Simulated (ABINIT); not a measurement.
Crystal: RuN.

```xyz
2
Lattice="0.0000 2.2821 2.2821 2.2821 0.0000 2.2821 2.2821 2.2821 0.0000" Properties=species:S:1:pos:R:3 pbc="T T T"
Ru    0.0000    0.0000    0.0000
N     1.1411    1.1411    1.1411
```

The cell comes from a database or a generator and needn't be the stable form of this composition.

| Quantity | Value |
| --- | --- |
| Program | ABINIT 10.8.3 (patched build) |
| Task | single point |
| Functional | PBE |
| Potentials or basis | JTH PAW PBE v2.0 |
| Cutoff | 707 eV |
| k mesh | 10 × 10 × 10 |
| Occupations | fermi-dirac, width 0.05 eV |
| Spin | no spin polarisation |

On this cell: pressure -3.7 GPa; largest force zero by symmetry; band gap on the k mesh none (metal or under the smearing width).

The same run follows on a disturbed copy (atoms moved at random, drawn with an rms of 0.05 Å):

```
Ru N
1.0
     0.00000    2.28214    2.28214
     2.28214    0.00000    2.28214
     2.28214    2.28214    0.00000
Ru N
1 1
Cartesian
  0.0387 -0.0074 -0.0264
  1.1623 1.1195 1.1566
```

What changes?

The energy (extrapolated to zero smearing) moves by +6.3 meV/atom; pressure -3.5 GPa; largest force 0.534 eV/Å; band gap on the k mesh none (metal or under the smearing width).

Forces in eV/Å, atoms in the order of the input:
```
Ru  -0.179 -0.140  0.483
N    0.179  0.140 -0.483
```

Stress tensor (GPa, compression positive):
```
-3.38 -3.01  0.84
-3.01 -3.35  1.12
 0.84  1.12 -3.63
```

Of two timed runs behind this (PBE single point; inputs of 2 atoms), the shorter took 31 s of wall time and the longer 5.1 min, on one thread of Arm Neoverse V1. Launch command: `abinit run.abi > log 2>&1`. The hosts were shared with other jobs, which can slow a run.
